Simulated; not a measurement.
# K3Sb: the band gap up the ladder of functionals

An exercise on one series of results from a longer session: the logs are not shown, and one member is left open.

Code: an electronic-structure code. PAW datasets, plane waves. The values are computed, spin-unpolarised, and not measurements.

## The structure to begin with

The cell was relaxed beforehand with r2SCAN.

It is hexagonal, P6_3/mmc (No. 194); a = 6.072 Å, c = 10.765 Å in the conventional setting, 42.96 Å³ an atom. K has 4 Sb at 3.58–3.94 Å and 7 K at 3.60–3.94 Å; K has 3 Sb at 3.51 Å and 6 K at 3.94 Å; Sb has 11 K at 3.51–3.94 Å.

As a file:

```cif
data_structure
_symmetry_space_group_name_H-M 'P6_3/mmc'
_symmetry_Int_Tables_number 194
_cell_length_a 6.0718
_cell_length_b 6.0718
_cell_length_c 10.7652
_cell_angle_alpha 90.000
_cell_angle_beta 90.000
_cell_angle_gamma 120.000
_cell_volume 343.71
loop_
_atom_site_label
_atom_site_type_symbol
_atom_site_symmetry_multiplicity
_atom_site_Wyckoff_symbol
_atom_site_fract_x
_atom_site_fract_y
_atom_site_fract_z
_atom_site_occupancy
K1 K 4 f 0.33333 0.66667 0.91743 1
K2 K 2 b 0.00000 0.00000 0.25000 1
Sb1 Sb 2 c 0.66667 0.33333 0.75000 1
```

The first run:

input.yaml

```yaml
crystal:
  lattice:
    - [6.0718335519, 0.0, 0.0]
    - [-3.035916776, 5.2583621035, 0.0]
    - [0.0, 0.0, 10.7652053404]
  atoms:
    - { symbol: K, position: [0.3333333333, 0.6666666667, 0.9174279032] }
    - { symbol: K, position: [0.6666666667, 0.3333333333, 0.4174279032] }
    - { symbol: K, position: [0.0, 0.0, 0.25] }
    - { symbol: K, position: [0.0, 0.0, 0.75] }
    - { symbol: K, position: [0.3333333333, 0.6666666667, 0.5825720968] }
    - { symbol: K, position: [0.6666666667, 0.3333333333, 0.0825720968] }
    - { symbol: Sb, position: [0.6666666667, 0.3333333333, 0.75] }
    - { symbol: Sb, position: [0.3333333333, 0.6666666667, 0.25] }
kpoints:
  mp_grid: { grid: [6, 6, 4] }
  band_path:
    path:
      - [[0.0, 0.0, 0.0], [0.5, -2.23831141952e-17, -1.244881811526e-34], [0.3333333333333, 0.3333333333333, -1.080376269078e-34], [0.0, 0.0, 0.0], [-3.577205731595e-52, 1.788602865798e-52, 0.5], [0.5, -2.23831141952e-17, 0.5], [0.3333333333333, 0.3333333333333, 0.5], [-3.577205731595e-52, 1.788602865798e-52, 0.5]]
      - [[0.5, -2.23831141952e-17, 0.5], [0.5, -2.23831141952e-17, -1.244881811526e-34]]
      - [[0.3333333333333, 0.3333333333333, 0.5], [0.3333333333333, 0.3333333333333, -1.080376269078e-34]]
    npoints: 10
hamiltonian:
  xc: pbe
scf:
  occupations: { method: fermi_dirac, width: 0.02 }
  n_extra_bands: 6
output:
  forces: true
  stress: true
  eigenvalues: true
  write_density: true
  write_potential: true
  elf: true
  volumetric_format: npy
```

Launch:

```sh
$ dft run input.yaml --threads 2 --pin off --max-ram 18432MiB --backend cpu --events-out ev --progress --plain --runs-dir out
```

Steps of the session up to this table: PBE band path; Single point with r2SCAN; HSE06; Single point with PBE+SOC; PBE0 at the same geometry; Single point with LDA.

One table of the session follows, with a row left open; its other results are not shown here.

```
  level  gap (eV)
    PBE      0.44
 r2SCAN      0.81
  HSE06      0.94
PBE+SOC      0.32
   PBE0      1.51
    LDA         ?
```

**Question.** Estimate the row for LDA.

The run gave: gap (eV): 0.31. In the column «gap (eV)» it is the lowest.

Meshes: PBE 6×6×4, r2SCAN 6×6×4, HSE06 6×6×2, PBE+SOC 6×6×4, PBE0 6×6×2, LDA 6×6×4

In words: LDA gives the least gap, 0.31 eV, and PBE0 the largest, 1.51 eV. PBE reaches 47 % of the HSE06 value, and r2SCAN 86 %. PBE0 lies 0.57 eV above HSE06, which differs from it by screening the long-range exchange. The levels disagree on whether the gap is direct.

Limits of these values: Warnings in the runs' records: stress scf threshold loose, stress exchange threshold loose.

Run times: 6 timed runs behind this (inputs of 8 atoms) needed 8.3 to 92 s of wall time each (median 19 s), on 2 threads of AMD EPYC 7R13 (Zen 3), plus one NVIDIA H100 GPU for 3 of the runs. Of these: LDA single point, 8.3 s on 2 threads; PBE band structure, 19 s on 2 threads; r2SCAN single point, 19 s on 2 threads; HSE06 single point, 79 s on one NVIDIA H100 GPU, with 2 threads; PBE0 single point, 92 s on one NVIDIA H100 GPU, with 2 threads. This isn't a like-for-like benchmark. The hosts were shared, so the times are rough. The program was a development build.
